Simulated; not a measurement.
**Calculated Mg-25 NMR of the central transition for Na4MgC6S6N6**

Cell: a COD entry, ions relaxed with PBE at fixed cell.

Space group P-31c (No. 163); a = 8.6380, c = 13.9930 Å, γ = 120.00°.

```csv
site,Wyckoff,site symmetry,x,y,z
Na1,2b,-3..,0.0000,0.0000,0.0000
Na3,2c,3.2,0.3333,0.6667,0.2500
Na5,4f,3..,0.6667,0.3333,0.0246
Mg,2d,3.2,0.6667,0.3333,0.2500
C,12i,1,0.3400,0.3433,0.1354
S,12i,1,0.1607,0.3528,0.1078
N,12i,1,0.4694,0.3378,0.1568
```

One atom of each set is listed.

Level of theory: DFT, PBE, plane waves and PAW, scalar-relativistic, 420 eV cutoff, Γ-centred 4×4×2 k-points, Fermi–Dirac smearing 0.02 eV.

Mg-25 has I = 5/2 and Q = 199.4 mb (Pyykkö 2018); at 14.1 T its Larmor frequency is ν₀ = 36.8 MHz. Only the quadrupole interaction is simulated: positions count from each site's isotropic chemical shift, and J coupling is left out, as are shift anisotropy and dipolar coupling, which fast spinning averages.

Simulated pattern of one Mg site (fast magic-angle spinning, Gaussian broadening 0.01 kHz):

```tsv
offset (kHz)	height
-0.4719	0
-0.4532	4
-0.4346	6
-0.4160	6
-0.3974	7
-0.3788	7
-0.3602	7
-0.3415	7
-0.3229	8
-0.3043	8
-0.2857	83
-0.2671	73
-0.2484	54
-0.2298	48
-0.2112	45
-0.1926	44
-0.1740	44
-0.1554	45
-0.1367	48
-0.1181	54
-0.0995	65
-0.0809	100
-0.0623	89
-0.0436	0
```

Problem. Which |C_Q| and η does the pattern imply?

Solution. The pattern spans 0.391 kHz before broadening and its centre of gravity is at -0.182 kHz, which fixes P_Q; the places of the horns and steps fix η. That gives P_Q = 1.06 MHz, |C_Q| = 1.06 MHz and η = 0.00. The sign of C_Q can't be read from the pattern.

An axis of threefold or higher order runs through Mg, so V_zz lies along it and η is zero.

The run behind this (46 atoms in its input) took 6.7 min on one thread of Arm Neoverse V1. Command: `dft run input.yaml --threads 1 --pin off --max-ram 3072MiB --backend cpu --events-out ev --progress --plain --runs-dir out`. The host was shared with other jobs. The program was a development build.
